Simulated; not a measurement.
# Relaxation of Hf8HS24

These are results of DFT PBEsol, scalar-relativistic, plane waves, PAW, not measurements. Run with 420 eV cutoff, 2×2×2 k-mesh, shifted by half a step, Gaussian smearing of 0.01 eV, no spin polarisation.

What was changed: H interstitial, charge -1, atoms relaxed at the host's cell.

Spin-orbit coupling is left out, which matters for the bands and energies of heavy elements.

In a supercell of 33 atoms the defect feels its periodic images, and the cell reads as a metal on the mesh, so a level in the gap can't be told from a carrier in the bands.

Spin polarisation was left out.

Command:

```bash
dft run input.yaml --threads 4 --pin off --max-ram 10240MiB --backend cpu --events-out ev --progress --plain --runs-dir out
```

Input:

```yaml
crystal:
  lattice:
    - [5.0389386951, -7.1360084063, 0.0177600884]
    - [5.0389386951, 7.1360084063, 0.0177600884]
    - [-1.1521079897, 0.0, 9.005916243]
  atoms:
    - { symbol: Hf, position: [0.9584404974, 0.3349313583, 0.6595913736] }
    - { symbol: Hf, position: [0.7024829503, 0.5809728216, 0.6623937514] }
    - { symbol: Hf, position: [0.4566488309, 0.8268018053, 0.6624120086] }
    - { symbol: Hf, position: [0.2105778774, 0.0827300541, 0.6595723698] }
    - { symbol: Hf, position: [0.2969903222, 0.421314071, 0.3535178353] }
    - { symbol: Hf, position: [0.0468269595, 0.6717895115, 0.3509864011] }
    - { symbol: Hf, position: [0.7963656155, 0.9206841049, 0.3530598812] }
    - { symbol: Hf, position: [0.5474597286, 0.1711493375, 0.3510374564] }
    - { symbol: S, position: [0.256435053, 0.6296478877, 0.1806373686] }
    - { symbol: S, position: [0.007569153, 0.8828537274, 0.182396496] }
    - { symbol: S, position: [0.7592764186, 0.126192472, 0.1809865702] }
    - { symbol: S, position: [0.5053351694, 0.3806798936, 0.1806017679] }
    - { symbol: S, position: [0.9593342539, 0.083950864, 0.813216703] }
    - { symbol: S, position: [0.7515635102, 0.3724151517, 0.8333741043] }
    - { symbol: S, position: [0.4735955796, 0.5978464464, 0.8216948744] }
    - { symbol: S, position: [0.2480162702, 0.8758124367, 0.8333194098] }
    - { symbol: S, position: [0.0568916283, 0.1812071597, 0.4541781235] }
    - { symbol: S, position: [0.8081581264, 0.4340295358, 0.4534951473] }
    - { symbol: S, position: [0.557757875, 0.6820830998, 0.452629075] }
    - { symbol: S, position: [0.3097221175, 0.9324612014, 0.4535115953] }
    - { symbol: S, position: [0.1933703998, 0.5712025591, 0.5562385146] }
    - { symbol: S, position: [0.9456638165, 0.818106872, 0.5574164488] }
    - { symbol: S, position: [0.6938195068, 0.0700182147, 0.5574586235] }
    - { symbol: S, position: [0.4468578852, 0.3176940276, 0.5562653097] }
    - { symbol: S, position: [0.2199331307, 0.3442309247, 0.815592074] }
    - { symbol: S, position: [0.9545161869, 0.5821956158, 0.8283823741] }
    - { symbol: S, position: [0.7094121547, 0.8337271785, 0.830376091] }
    - { symbol: S, position: [0.457816793, 0.0787992877, 0.8283881212] }
    - { symbol: S, position: [0.0481468702, 0.4207859389, 0.1801530643] }
    - { symbol: S, position: [0.7985432394, 0.673909701, 0.1809977671] }
    - { symbol: S, position: [0.5495061658, 0.9229282843, 0.1810528143] }
    - { symbol: S, position: [0.2968129506, 0.1718398865, 0.179990457] }
    - { symbol: H, position: [0.0045317011, 0.1293863309, -0.0414018062] }
  host:
    lattice:
      - [5.0389386951, 0.0, 0.0177600884]
      - [0.0, 3.5680042031, 0.0]
      - [-1.1521079897, 0.0, 9.005916243]
    atoms:
      - { symbol: Hf, position: [0.2838760568, 0.75, 0.6526329099] }
      - { symbol: Hf, position: [0.7161239432, 0.25, 0.3473670901] }
      - { symbol: S, position: [0.8856724167, 0.75, 0.1765573062] }
      - { symbol: S, position: [0.1143275833, 0.25, 0.8234426938] }
      - { symbol: S, position: [0.238155745, 0.25, 0.446670725] }
      - { symbol: S, position: [0.761844255, 0.75, 0.553329275] }
      - { symbol: S, position: [0.5294644393, 0.25, 0.823746507] }
      - { symbol: S, position: [0.4705355607, 0.75, 0.176253493] }
total_charge: -1
basis:
  ecutwfc: 420
  xc_grid: 2
kpoints:
  mp_grid: { grid: [2, 2, 2], shift: [0.5, 0.5, 0.5] }
hamiltonian:
  xc: pbesol
scf:
  occupations: { method: gaussian, width: 0.01 }
output:
  forces: true
  stress: false
  eigenvalues: true
  charged_corrections:
    defect_position: [0.02083333, 0.14583333, 0.1]
    epsilon: [[10.6802, 0.0, 0.0204], [0.0, 15.9022, 0.0], [0.0204, 0.0, 5.9803]]
  write_density: true
  write_potential: true
  elf: true
  volumetric_format: npy
relax:
  adjacent_minimum: "off"
  f_tol: 0.025
  max_steps: 45
```

F is the free energy.

At steps 3, 8 the energy rises: a step can overshoot before the optimiser corrects it.

Steps:

| step | F − F(1) (eV) | largest force component (eV/Å) |
| --- | --- | --- |
| 1 | 0.0000 | 0.766 |
| 2 | -0.0642 | 0.581 |
| 3 | 0.0181 | 1.102 |
| 4 | -0.1915 | 0.370 |
| 5 | -0.2773 | 0.770 |
| 6 | -0.4686 | 0.630 |
| 7 | -0.4809 | 0.735 |
| 8 | -0.2263 | 0.684 |
| 9 | -0.5312 | 0.197 |
| 10 | -0.5346 | 0.124 |
| 11 | -0.5402 | 0.043 |
| 12 | -0.5398 | 0.095 |
| 13 | -0.5412 | 0.006 |

Relaxed structure:

```
CELL_PARAMETERS angstrom
5.03894 -7.13601 0.01776
5.03894 7.13601 0.01776
-1.15211 0.00000 9.00592
ATOMIC_POSITIONS crystal
Hf 0.95831 0.33501 0.65953
Hf 0.70230 0.58090 0.66157
Hf 0.45623 0.82676 0.66192
Hf 0.21026 0.08248 0.65861
Hf 0.29945 0.41809 0.34830
Hf 0.04293 0.67357 0.34550
Hf 0.79846 0.91707 0.34767
Hf 0.54413 0.17342 0.34580
S 0.25493 0.62815 0.17766
S 0.02483 0.90067 0.18888
S 0.75621 0.12887 0.17807
S 0.52532 0.40024 0.18935
S 0.96003 0.08396 0.81118
S 0.75248 0.37413 0.83486
S 0.47337 0.59791 0.82169
S 0.24872 0.87745 0.83462
S 0.05602 0.18180 0.45571
S 0.80887 0.43338 0.45519
S 0.55710 0.68324 0.45402
S 0.31021 0.93183 0.45474
S 0.19270 0.57077 0.55229
S 0.94567 0.81775 0.55752
S 0.69371 0.06961 0.55396
S 0.44710 0.31743 0.55666
S 0.21971 0.34402 0.81567
S 0.95512 0.58345 0.82729
S 0.70912 0.83328 0.83033
S 0.45841 0.07972 0.82717
S 0.04855 0.42156 0.18020
S 0.78081 0.65593 0.18903
S 0.54907 0.92258 0.17952
S 0.28116 0.15671 0.18901
H 0.00707 0.12265 0.96000
```

The run converged. The run took 4.9 min on 4 threads of Intel(R) Xeon(R) Platinum 8259CL CPU @ 2.50GHz (Skylake/Cascade Lake), on a shared host, peak memory 2.7 GiB.